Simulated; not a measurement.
## Two inputs for NaC2NO3

Cell: a Materials Project structure (computed, not necessarily an observed phase), taken as it stands.

Space group P2_1/c (No. 14); a = 3.5879, b = 5.3987, c = 21.6158 Å, β = 96.30°.

```
site  Wyckoff  site symmetry       x       y       z
  Na       4e              1  0.3091  0.7010  0.7977
  C5       4e              1  0.7608  0.5029  0.5764
  C9       4e              1  0.1138  0.7093  0.6607
   N       4e              1  0.9160  0.6882  0.5992
 O17       4e              1  0.5981  0.3326  0.5524
 O21       4e              1  0.1862  0.9256  0.6800
 O25       4e              1  0.1937  0.5096  0.6905
```

One atom of each set is listed.

Reference run. The numbers come from a DFT calculation (PBE, plane waves and PAW, scalar-relativistic, 420 eV cutoff, Γ-centred 6×4×1 k-points, Fermi–Dirac smearing 0.02 eV).

Problem. The input is changed as follows: `basis.xc_grid`: not typed → 3; `kpoints.mp_grid.grid`: [6, 4, 1] → [4, 3, 1]. What happens to V_zz (10²¹ V/m²) and η?

Solution. 

```tsv
site	V_zz reference	η reference	V_zz changed	η changed
Na	0.79	0.20	0.79	0.20
C5	-3.25	0.36	-3.25	0.36
C9	-2.29	0.82	-2.29	0.82
N	6.09	0.20	6.09	0.20
O17	5.88	0.66	5.88	0.66
O21	-13.48	0.61	-13.48	0.61
O25	-12.91	0.78	-12.91	0.78
```

All printed values agree. SCF iterations: 9 and 9. In the changed run the k-mesh is coarser than the standard one, yet the gradients stay close to the reference.

On the reference run: The largest force is 0.6 eV/Å, so the atoms aren't at the calculated equilibrium and relaxing them would move these values.

Of two timed runs behind this (inputs of 28 atoms), the shorter took 28 s of wall time and the longer 57 s, on one thread of Arm Neoverse V2. Launch command: `dft run input.yaml --threads 1 --pin off --max-ram 2560MiB --backend cpu --events-out ev --progress --plain --runs-dir out`. The hosts were shared with other jobs. The program was a development build.
